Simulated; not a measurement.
SrCuO2, a database entry at a rescaled volume

```xyz
16
Lattice="1.7749 8.1284 -3.9044 1.7749 -8.1284 0.0000 1.7749 8.1284 3.9044" Properties=species:S:1:pos:R:3 pbc="T T T"
Sr    1.7749   -2.7409    0.9761
Sr    3.5499    5.3875    0.9761
Sr    1.7749    2.7409   -0.9761
Sr    3.5499   10.8693   -0.9761
Cu    3.5499    0.9917    0.9761
Cu    3.5499    0.9917   -2.9283
Cu    1.7749    7.1367    2.9283
Cu    1.7749    7.1367   -0.9761
O     1.7749    7.2343    0.9761
O     1.7749    7.2343   -2.9283
O     3.5499    0.8941    2.9283
O     3.5499    0.8941   -0.9761
O     3.5499    2.8937    0.9761
O     3.5499    2.8937   -2.9283
O     1.7749    5.2347    2.9283
O     1.7749    5.2347   -0.9761
```

Single point with PBE, with U_eff = 1.24 eV on Cu d (all-electron-ortho-atomic projectors), collinear spin. Cutoff 420 eV, PAW datasets, 4×5×4 Γ-centred k mesh, fermi-dirac filling (width 0.1 eV).

Magnetic state (reached from a saved solution, and it need not be the lowest): Cu5 down, Cu6 up, Cu7 up, Cu8 down.

**Question.** Describe some of the short contacts.

**Answer.** Cu–O at 1.89 Å: least valence density 0.76 e/Å³ and ELF 0.23 there. Sr–O at 2.49 Å: least valence density 0.25 e/Å³ and ELF 0.09 there, a closed-shell (ionic or weak) contact. These are pseudo-fields; inside the PAW spheres they differ from the all-electron ones.

**Question.** Give the spin moments.

**Answer.** Cu5 -0.34, Cu6 +0.34, Cu7 +0.34, Cu8 -0.34 μB of spin moment in Bader basins; net size 0.00 μB a cell.

**Question.** Metal or insulator? Give the gap.

**Answer.** The gap on the k mesh is 0.55 eV; the mesh may miss the band edges, so the true gap of this level can be smaller.

**Question.** Which orbitals make up the band edges?

**Answer.** Within 0.7 eV of the edges, the states project mainly on O p (49 %) and Cu d (43 %) below the gap and on O p (48 %) and Cu d (46 %) above it.

**Question.** Where is the largest force?

**Answer.** The largest is on O16 (and as large on other atoms): 0.40 eV/Å, components (0.00, -0.40, -0.01). It makes 179° with the line to a nearest neighbour, Cu8 at 1.90 Å, pointing away from it.

Origin: a database entry at a rescaled volume. Caveats: an odd or shifted mesh can miss the band edges, so this level's true gap may be smaller.

Run time, from a saved density: 5.8 min on 2 threads of Arm Neoverse V1, on a shared host, peak memory 1.8 GiB. The time holds forces, stress, Bader, DOS, ELF.
